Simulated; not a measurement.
# BaCeO3: Coordination and O-17 quadrupole coupling

Cell: a computed structure from the Materials Project (it need not be an observed phase), taken as it stands.

Space group Pnma (No. 62); a = 6.2476, b = 8.8126, c = 6.2597 Å.

```csv
site,Wyckoff,site symmetry,x,y,z
Ba,4c,.m.,0.0233,0.2500,0.5067
Ce,4a,-1,0.5000,0.0000,0.5000
O9,4c,.m.,0.4827,0.2500,0.4252
O13,8d,1,0.2783,0.0404,0.7775
```

One atom of each set is listed.

Level of theory: DFT, PBE, plane waves and PAW, scalar-relativistic, 420 eV cutoff, Γ-centred 4×3×4 k-points, Fermi–Dirac smearing 0.02 eV.

Q(O-17) = -25.58 mb.

Problem. Order the O environments from the weakest to the strongest quadrupole coupling.
A. O13: 2 Ce at 2.25–2.26 Å, angle 158°; also 3 Ba at 2.75–3.18 Å
B. O9: 2 Ce at 2.25 Å, angle 155°; also 2 Ba at 2.72–2.91 Å

Solution. B (0.533 MHz, η = 0.80), A (0.600 MHz, η = 0.96).

Without spin–orbit coupling the gradients at and beside Ce can be off by some per cent, at some sites by more.

Cost: the run behind this (20 atoms in its input) took 79 s on one thread of Intel Xeon Platinum 8259CL (Skylake/Cascade Lake). The host was shared, so the time is rough. The program was a development build.
